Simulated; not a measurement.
## Ga2O3: Pb on a Ga site

Computed with a plane-wave PAW code (scalar-relativistic, PAW set soft_2): PBEsol, collinear spin where a state has unpaired electrons to hold, 420 eV cutoff, k-mesh 2×2×2 shifted by half a step.

The relaxed host crystal (Kohn–Sham gap 2.22 eV over the whole zone):

```
Ga O
1.0
     6.13871   -1.52366    0.00364
     6.13871    1.52366    0.00364
    -1.38044    0.00000    5.64415
Ga O
4 6
Direct
  0.34127 0.34127 0.68542
  0.65873 0.65873 0.31458
  0.90948 0.90948 0.20461
  0.09052 0.09052 0.79539
  0.50377 0.50377 0.74407
  0.49623 0.49623 0.25593
  0.82678 0.82678 0.43723
  0.17322 0.17322 0.56277
  0.16527 0.16527 0.10959
  0.83473 0.83473 0.89041
```

Supercell of 40 atoms, rows of the matrix [[0,-1,-1],[-2,1,0],[-2,2,-1]] times the cell vectors; Pb on a Ga site at (0.341, 0.341, 0.685) in fractions of the cell above. Atoms are relaxed at the host's cell; charged cells sit in a uniform background.

Distances from the Pb atom (Å), by shell of the perfect crystal:

| shell | perfect crystal | charge 0 | charge -1 |
| --- | --- | --- | --- |
| 3 O | 1.95 | 2.20 (2.18 to 2.21) | 2.32 (2.26 to 2.37) |
| 3 O | 2.06 (2.02 to 2.08) | 2.32 (2.30 to 2.33) | 2.45 (2.44 to 2.45) |
| 2 Ga | 3.05 | 3.12 | 3.12 (3.11 to 3.12) |
| 2 Ga | 3.11 | 3.27 (3.26 to 3.28) | 3.33 (3.32 to 3.34) |

| charge | moment of the cell (μB) | moment on Pb (μB) | gap of the cell on the mesh (eV) | carriers |
| --- | --- | --- | --- | --- |
| 0 | 0.00 | 0.00 | 0.00 | in a band of the host or near its edge |
| -1 | 0.00 | 0.00 | 1.79 | none in the bands |

On this mesh the host's own supercell has a gap of 3.17 eV.

At charge 0 a carrier lies in a band of the host or at its edge (levels aligned by the semicore states), so it isn't shown to be bound to the defect (semilocal functionals spread carriers too far and can miss a bound one), and no level is taken from that state.

No formation energy is given, since the neutral cell holds a carrier in a band.

Caveats: at charge 0: bands were filled unevenly over the k points at some point of the run, net starting moment lost, the odd electron ends without a moment, so a state with one unpaired electron may lie lower; semilocal functionals make gaps too small, which shifts levels too; small supercell, so energies and levels can be off by tenths of an eV; only one start was made, so other minima are possible.

Timing: 6 of the runs behind this took 6.2 s to 3.7 min of wall time each (median 41 s), on 8 threads of Arm Neoverse V2. For example: PBEsol single point (40 atoms), 6.2 s; PBEsol cell relaxation (10 atoms), 15 s; PBEsol relaxation (2 runs, 40 atoms), 67 s to 2 min each; PBEsol phonon run, 3.7 min. Launch command: `dft run input.yaml --threads 8 --pin off --max-ram 16384MiB --backend cpu --events-out ev --progress --plain --runs-dir out`. The times give a sense of scale, and aren't a controlled comparison. The machines were shared with other jobs. The program was a development build.
